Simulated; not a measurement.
## A series in volume scale on AgCl

Results calculated with an electronic-structure code, not measured. Free energy against uniform scaling of the volume at fixed shape and fractions; periodic cell, basis, potentials, k mesh and filling as listed.

The cell before it is scaled or strained (space group Pm-3m, No. 221):
```
cell vectors (Å)
   3.4340     0.0000     0.0000
   0.0000     3.4340     0.0000
   0.0000     0.0000     3.4340
atoms (fractions of the cell vectors)
Ag  0.00000  0.00000  0.00000
Cl  0.50000  0.50000  0.50000
```

Settings of every row: functional PBEsol; dispersion none; potentials PAW; wave cutoff 462.59 eV; density cutoff 1850.4 eV; k mesh 6x6x6; k shift 0x0x0; occupations fixed; smearing width 0 eV; spin none.

Limits: the cell comes from a prototype or a list of computed structures and needn't be the stable phase.

```csv
row,volume scale,V (Å³/atom),energy above lowest point (meV/atom)
1,0.88,17.818,5.1
2,0.92,18.628,0
3,0.96,19.438,8.6
4,1,20.247,27.4
5,1.04,21.057,54.1
6,1.08,21.867,?
7,1.12,22.677,123
```

Question: what energy above lowest point should row 6 give?

Worked fit of energy above lowest point. Take u = (V_r/V)^(2/3) − 1 with V_r = 19.843 Å³ an atom, which is twice the finite (Eulerian) strain; such expansions in the strain, on which the Birch-Murnaghan equation of state is built, carry the rest volume and the bulk modulus. The shown rows have u = 0.0744, 0.04302, 0.01384, -0.01335, -0.03881, -0.08515. Least squares give energy above lowest point = 16.92 − 698.4 × u + 6869 × u² + 5160 × u³ meV/atom; a parabola predicts inner rows, each left out in turn, worse (root mean square 0.83 against 0.067 meV/atom). The rows lie off it by 0.0, 0.0, 0.0, -0.1, 0.0, 0.0. Its lowest point lies at u = 0.0482, or V = 18.49 Å³ an atom, and the curvature there gives the bulk modulus at fixed shape and fractions, B = (4/9)(1 + u)² E″(u)/V = 64.5 GPa. The withheld row has u = -0.0627, so the fit gives 16.92 − 698.4 × (-0.0627) + 6869 × (-0.0627)² + 5160 × (-0.0627)³ = 86.4 meV/atom.

The calculation gave 86.4 meV/atom. The fit meets it to the printed digit.

Time and hardware: 7 timed runs behind this (inputs of 2 atoms) needed 0.47 to 0.68 s of wall time each (median 0.59 s), on one thread of Arm Neoverse V2. The hosts were shared with other jobs. The program was a development build.
